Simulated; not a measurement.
# AlP: from supercell energies to defect levels (B interstitial)

All numbers below come from DFT PBE, scalar-relativistic, plane waves, PAW. (420 eV cutoff, 2×2×2 k-mesh, shifted by half a step, Gaussian smearing of 0.01 eV, collinear spin in charge 0, +2 alone)

Host crystal, relaxed:

```xyz
2
Lattice="0.0000 2.7537 2.7537 2.7537 0.0000 2.7537 2.7537 2.7537 0.0000" Properties=species:S:1:pos:R:3 pbc="T T T"
Al    0.0000    0.0000    0.0000
P     4.1305    4.1305    4.1305
```

The B interstitial was set at (0.500, 0.500, 0.500) of the host cell, in a supercell of 32 sites (668 Å³), relaxed at fixed cell in each charge q. The host's Kohn–Sham gap is 1.63 eV and its static dielectric constant 10.4 (mean). For each charge: the supercell's free energy over the neutral one with q electrons exchanged at the valence band top, F(q) − F(0) + qE_v; the image-charge term; and the term that aligns the potential far from the defect with the host's.

```csv
q,F(q) − F(0) + qE_v (eV),image charge (eV),alignment (eV)
+3,-3.956,2.062,-0.068
+2,-3.033,0.916,0.121
+1,-1.958,0.229,0.146
0,0.000,0.000,0.000
```

Problem. Add the terms and find the levels between neighbouring charges, ε(q/q′) = [A(q′) − A(q)]/(q − q′), with and without the two corrections.

Solution. A(q): -1.962 eV for +3, -1.995 eV for +2, -1.583 eV for +1, 0.000 eV for 0.
```json
{"level": "(+3/+2)", "corrected (eV over E_v)": "-0.03", "uncorrected (eV)": "0.92"}
{"level": "(+2/+1)", "corrected (eV over E_v)": "0.41", "uncorrected (eV)": "1.07"}
{"level": "(+1/0)", "corrected (eV over E_v)": "1.58", "uncorrected (eV)": "1.96"}
```

As a check, a point charge in a simple cubic cell of this volume has q²αe²/(2εL) = 0.225 q² eV (e² = 14.40 eV Å, α = 2.837, L = 8.74 Å); the shape of the real cell can change it somewhat. The term grows as q², so it pushes donor levels down and acceptor levels up. The program doubts the alignment for q = +3, +2, +1, so levels beside it are uncertain by about that term.

Problem. Which of these charges is lowest with the Fermi level at the valence band top, at mid-gap and at the conduction band bottom?

Solution. The line A(q) + qE_F that lies lowest gives the charge: +2 at E_F = 0.00 eV, +1 at E_F = 0.82 eV, 0 at E_F = 1.63 eV. (+3/+2) falls outside this Kohn–Sham gap, so the change of charge isn't reached within it; the real gap is usually wider and may hold a localised level, while a level that comes from a carrier in the host's bands only marks the band edge and moves with it. In charge +2, 0 the cell has partly filled levels, from a carrier spread over the host's bands, a defect level that the small cell broadens into a band, or a degenerate defect level that the symmetric start can't split, so the levels beside it are doubtful. Without the alignment that the program doubts, the level (+1/0) would lie at 1.73 eV, outside the gap, so these runs don't decide whether the defect changes charge there. Charges beyond those computed could lie lower near the band edges.

Problem. The neutral defect forms at 5.01 eV with atoms taken from and returned to the elements. What are the formation energies at those three Fermi levels, and what share of sites would hold the defect at 1200 K with E_F at mid-gap, if the host still stood at that temperature?

Solution. E_f = E_f(0) + A(q) + qE_F = 3.02, 4.24, 5.01 eV. In the dilute limit the share is exp(−E_f/k_BT) = exp(−4.244/0.1034) = 1.5×10⁻¹⁸, leaving out degeneracy and vibrational entropy. This is the B-rich limit; a poorer supply of B, or a competing compound of it, raises E_f. The small cell and the narrow Kohn–Sham gap leave errors of tenths of an eV or more, which change the share by orders of magnitude.

Timing: 8 of the runs behind this took 0.82 to 39 s of wall time each (median 7.3 s), on 1 to 8 threads of Arm Neoverse V1 or Intel Xeon Platinum 8488C (Sapphire Rapids), where recorded. For example: PBE single point (32 atoms), 3.9 s on 4 threads; PBE relaxation (4 runs, 33 atoms), 9 to 39 s each on 4 threads. Launch command of the longest: `dft run input.yaml --threads 4 --pin off --max-ram 6144MiB --backend cpu --events-out ev --progress --plain --runs-dir out`. This isn't a like-for-like benchmark. Some machines were shared with other jobs. The program was a development build.
